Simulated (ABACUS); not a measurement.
The system is SiC (Moissanite 3C).

```
CELL_PARAMETERS angstrom
0.00000 2.17900 2.17900
2.17900 0.00000 2.17900
2.17900 2.17900 0.00000
ATOMIC_POSITIONS crystal
Si 0.00000 0.00000 0.00000
C 0.75000 0.75000 0.75000
```

Program: ABACUS 3.10.1. Alike in all runs: task single point; no spin polarisation; cell as given; smearing fermi-dirac 0.05 eV.

Q: Order these runs on this cell by their pressure, lowest first.
A. level SCAN; potentials or basis SG15 ONCV 1.2 PBE, plane waves; k mesh 6 × 6 × 6; cutoff (eV) 1293; SCF threshold on the density 1e-08; eigensolver dav
B. level PBEsol; potentials or basis SPMS ONCV 1.0 PBE, DZP LCAO (the cutoffs set its grid); k mesh 9 × 9 × 9; cutoff (eV) 1361; SCF threshold on the density 1e-07; eigensolver genelpa
C. level M06-L; potentials or basis SG15 ONCV 1.2 PBE, plane waves; k mesh 6 × 6 × 6; cutoff (eV) 1293; SCF threshold on the density 1e-08; eigensolver dav

A: C (-2.2 GPa), A (1.3 GPa), B (4.8 GPa).

Caveats: the potentials were made for another functional, which shifts forces and pressure; the atomic orbitals were generated for these runs and aren't a published set (some runs); the basis of atomic orbitals isn't converged, which shifts pressures, moduli and gaps (some runs).

Wall times with 2 atoms in the input: PBEsol band structure, 3.3 s on 4 MPI ranks of AMD EPYC 9R14 (Zen 4); SCAN band structure, 11 s on 4 MPI ranks of Intel Xeon Platinum 8375C (Ice Lake); M06-L band structure, 20 s on 4 MPI ranks of AMD EPYC 7R43 (Zen 3). Each time covers all that its run computed. The hosts were shared with other jobs.
